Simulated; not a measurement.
The system is GdSe.

```
CELL_PARAMETERS angstrom
0.00000 2.88550 2.88550
2.88550 0.00000 2.88550
2.88550 2.88550 0.00000
ATOMIC_POSITIONS crystal
Gd 0.00000 0.00000 0.00000
Se 0.50000 0.50000 0.50000
```

Base run:

```yaml
Program: an electronic-structure code
Functional: PBEsol
Potentials_or_basis: all-electron LAPW, scalar-relativistic
Cutoff: 228 eV
Density_cutoff: 911 eV
Basis_error_allowed: 0.001 eV/atom
k_mesh: 8 × 8 × 8
Occupations: fermi-dirac, width 0.05 eV
Spin: collinear spin, ferromagnetic start
Starting_moments: "[7.0, 0.0] μB"
```

Its results: pressure -0.5 GPa; net moment 6.75 μB per cell; site moments Gd +6.79; Se -0.04 μB.

Task: The run is repeated on the same cell with these changes: functional from PBEsol to LDA. What comes out?

Result: Pressure -2.7 GPa; net moment 6.74 μB per cell; site moments Gd +6.77; Se -0.03 μB.

LDA binds more tightly than PBEsol, so the same cell stands under less pressure.

Caveats: an open f shell can end in a state above the lowest; a cell with one magnetic atom can't hold antiferromagnetic order, which such compounds often take.

Not every run made on this cell is shown here.

Wall time of the runs with 2 atoms in the input: LDA band structure, 30 s; PBEsol band structure, 31 s. They ran on 2 threads of Intel Xeon Platinum 8259CL (Skylake/Cascade Lake). Each time covers all that its run computed. The hosts were shared, so the times are rough. The program was a development build.
